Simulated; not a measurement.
## GaP under changes of volume

One of the cells (20.236 Å³/atom); the others are scaled copies at fixed shape and fractional positions:

```
Ga P
1.0
     3.84172    0.00000    0.00000
    -1.92086    3.32703    0.00000
     0.00000    0.00000    6.33293
Ga P
2 2
Direct
  0.33333 0.66667 0.00005
  0.66667 0.33333 0.50005
  0.33333 0.66667 0.37395
  0.66667 0.33333 0.87395
```

Measurements of this composition are mostly on another form, of space group No. 216.

* Program: an electronic-structure code
* Functional: PBE
* Potentials or basis: PseudoDojo stringent (PBE files)
* Cutoff: 1551 eV
* Density cutoff: 6204 eV
* k mesh: 8 × 8 × 4
* Occupations: fermi-dirac, width 0.05 eV
* Spin: no spin polarisation

```csv
volume (Å³/atom),energy over the lowest point (meV/atom),pressure (GPa),gap on the mesh (eV),largest force (eV/Å)
19.022,45.05,8.6,1.44,0.026
19.427,?,?,?,?
19.831,12.73,4.3,1.42,0.010
20.236,4.22,2.5,1.37,0.003
20.641,0.12,0.8,1.32,0.004
21.046,0.00,-0.7,1.27,0.010
21.450,3.44,-2.0,1.22,0.016
```

Question: What does the run at 19.427 Å³/atom give?

Answer: Energy over the lowest point 26.15 meV/atom; pressure 6.4 GPa; gap on the mesh 1.47 eV; largest force 0.018 eV/Å.

Worked out: A Birch-Murnaghan fit of order 3 (a polynomial in V^(-2/3)) to the other rows has its minimum at 20.85 Å³/atom with B0 = V·E''(V) = 76 GPa and B' = 4.5 at fixed shape and positions, which overstates the stiffness. It gives 26.13 meV/atom at 19.427 Å³/atom, against the run's 26.15, and -dE/dV = 6.4 GPa, against 6.4. A parabola through the other rows of the gap, of slope -0.907 eV per unit of ln V there, gives 1.43 eV, against the run's 1.47.

Energies are extrapolated to zero smearing.

A mesh can miss the band edges. Spin-orbit coupling on Ga is left out.

Time and hardware: 7 timed runs behind this (PBE single point; inputs of 4 atoms) needed 14 to 25 s of wall time each (median 17 s), on 2 threads of Arm Neoverse V2. Launch command: `dft run input.yaml --threads 2 --pin off --max-ram 5120MiB --backend cpu --events-out ev --progress --plain --runs-dir out`. The hosts were shared with other jobs. The program was a development build.
